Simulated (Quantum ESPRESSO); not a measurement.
SiC (Moissanite 3C):

```xyz
2
Lattice="0.0000 2.1790 2.1790 2.1790 0.0000 2.1790 2.1790 2.1790 0.0000" Properties=species:S:1:pos:R:3 pbc="T T T"
Si    0.0000    0.0000    0.0000
C     3.2685    3.2685    3.2685
```

Base run:

```yaml
Program: Quantum ESPRESSO 7.5
Functional: BLYP
Potentials_or_basis: GBRV 1.5 PBE
Cutoff: 612 eV
Density_cutoff: 4898 eV
k_mesh: 8 × 8 × 8, shifted
Occupations: fermi-dirac, width 0.05 eV
Spin: no spin polarisation
```

Its results: pressure 8.8 GPa; electronic dielectric tensor (diagonal) 6.67.

Task: The run is repeated on the same cell with these changes: functional from BLYP to LDA; potentials or basis from GBRV 1.5 PBE to GBRV 1.5 LDA. What comes out?

Result: Pressure -4.5 GPa; electronic dielectric tensor (diagonal) 6.97.

Caveats: the cell is more than 3 GPa from zero pressure, which shifts response properties; the potentials were made for another functional, which shifts forces and pressure (some runs).

Time and hardware: of two timed runs behind this (inputs of 2 atoms), the shorter needed 40 s of wall time and the longer 43 s, on one thread of Arm Neoverse V1. The hosts were shared with other jobs, which can slow a run.
